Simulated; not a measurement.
A (110) slab of P₂W (Cmc2_1 (No. 36)), 24 planes, outer planes P (top) and P (bottom), with 24 atoms (P16W8) in a surface cell of A = 29.173 Å², as cut from the bulk:

```xyz
24
Lattice="5.0052 0.0000 0.0000 0.0000 5.8286 0.0000 0.0000 0.0000 26.8346" Properties=species:S:1:pos:R:3 pbc="T T T"
P     0.5866    0.3153    7.5000
P     4.0040    1.7409    7.9052
W     5.0043    3.9514    8.5334
W     2.5017    0.1348    9.1052
P     1.5014    2.3454    9.7334
P     3.0891    3.7710   10.1386
P     0.5866    5.2727   10.5653
P     4.0040    0.8697   10.9705
W     5.0043    3.0803   11.5987
W     2.5017    5.0922   12.1705
P     1.5014    1.4742   12.7988
P     3.0891    2.8998   13.2039
P     0.5866    4.4015   13.6307
P     4.0040    5.8271   14.0358
W     5.0043    2.2091   14.6641
W     2.5017    4.2211   15.2359
P     1.5014    0.6030   15.8641
P     3.0891    2.0286   16.2693
P     0.5866    3.5304   16.6960
P     4.0040    4.9560   17.1012
W     5.0043    1.3379   17.7294
W     2.5017    3.3499   18.3012
P     1.5014    5.5604   18.9294
P     3.0891    1.1575   19.3346
```

Level of theory: DFT PBE, scalar-relativistic, plane waves, PAW. Cutoff 420 eV; k points 7×6×1 on the computed 24-atom cell (Γ-centred); Gaussian smearing, width 0.10 eV; no spin polarisation.

Against the same 24 atoms in the bulk, the slab as cut lies 7.292 eV higher and the relaxed slab 6.756 eV higher.

(1) Work out the surface energy before and after relaxation.

(2) What is the ideal work of this cut, per area?

Answers

(1) The slab has two faces, so γ = (E_slab − N·E_bulk)/(2A), the mean of both. As cut: 7.292/(2 × 29.173) = 0.1250 eV/Å², and 1 eV/Å² = 16.02 J/m², so γ = 2.00 J/m². Relaxed: 6.756/(2 × 29.173) = 0.1158 eV/Å² = 1.85 J/m². Relaxation recovers 7 % of the cost of cutting.

(2) Griffith's ideal work is 2γ: 4.00 J/m² if the new faces stay rigid, 3.71 J/m² if they relax. Other cuts parallel to this plane can cost less. One thickness was run, 24 planes, so γ can still shift with it.

Wall times, where recorded: PBE single point (2 runs, 6 to 24 atoms), 32 s to 3.2 min each on 2 threads (processor not recorded); PBE cell relaxation (6 atoms), 4.5 min on one thread of Arm Neoverse V2; PBE relaxation (24 atoms), 20 min on 2 threads (processor not recorded). This isn't a like-for-like benchmark. Some hosts were shared, and the program was a development build.
